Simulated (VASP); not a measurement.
# Energy difference of two geometries: which mistake do these runs share?

Each of these inputs has the same fault, where another one for the same material works.

| Material | Functional | What happens |
|---|---|---|
| Bi, R-3m (no. 166) | LDA | stops |
| Au, Im-3m (no. 229) | PBEsol | stops |
| MgSe, Fm-3m (no. 225) | RPBE | stops |
| BAs, F-43m (no. 216) | AM05 | stops |
| Ni₃Si, Pm-3m (no. 221) | PBE | stops |
| Ca, I4/mmm (no. 139) | PBE | stops |
| CdF₂, Fm-3m (no. 225) | RPBE | stops |
| TiCo, Pm-3m (no. 221) | LDA | stops |

VASP's message: «IBZKPT: tetrahedron method fails for NKPT<4. NKPT = 1».

## Answer

Tetrahedra on too few k points. The tetrahedron method (ISMEAR = -5 or -4) interpolates between k points, and needs at least four that differ by symmetry.

The input for Bi that works:

INCAR:
```
GGA = CA
ISMEAR = 1
SIGMA = 0.1
LWAVE = F
LCHARG = F
ISIF = 2
PREC = Accurate
LASPH = T
LREAL = F
ALGO = Normal
EDIFF = 1E-6
NELM = 120
GGA_COMPAT = F
ENCUT = 320
KPAR = 4
```

KPOINTS:
```
Automatic mesh
0
Gamma
  10 10 10
  0 0 0
```

POSCAR.step1:
```
Bi
1.0
    2.2675000000      1.3091417354      3.9380000000
   -2.2675000000      1.3091417354      3.9380000000
    0.0000000000     -2.6182834708      3.9380000000
Bi
2
Direct
    0.7660000000      0.7660000000      0.7660000000
    0.2340000000      0.2340000000      0.2340000000
```

POSCAR.step2:
```
Bi
1.0
    2.2675000000      1.3091417354      3.9773800000
   -2.2675000000      1.3091417354      3.9773800000
    0.0000000000     -2.6182834708      3.9773800000
Bi
2
Direct
    0.7660000000      0.7660000000      0.7660000000
    0.2407716300      0.2407716300      0.2407716300
```

Commands (each step's output is kept before the next begins):
```
cat potpaw_LDA.64/Bi_d/POTCAR > POTCAR
cp POSCAR.step1 POSCAR
mpirun -np 4 vasp_std > vasp.out
cp POSCAR.step2 POSCAR
mpirun -np 4 vasp_std > vasp.out
```

k mesh: 10 × 10 × 10 becomes 1 × 1 × 1.

Changes against the working input:
```
- ISMEAR = 1
+ ISMEAR = -5
```

The faulty run was also given a lower NELM, to keep it short.
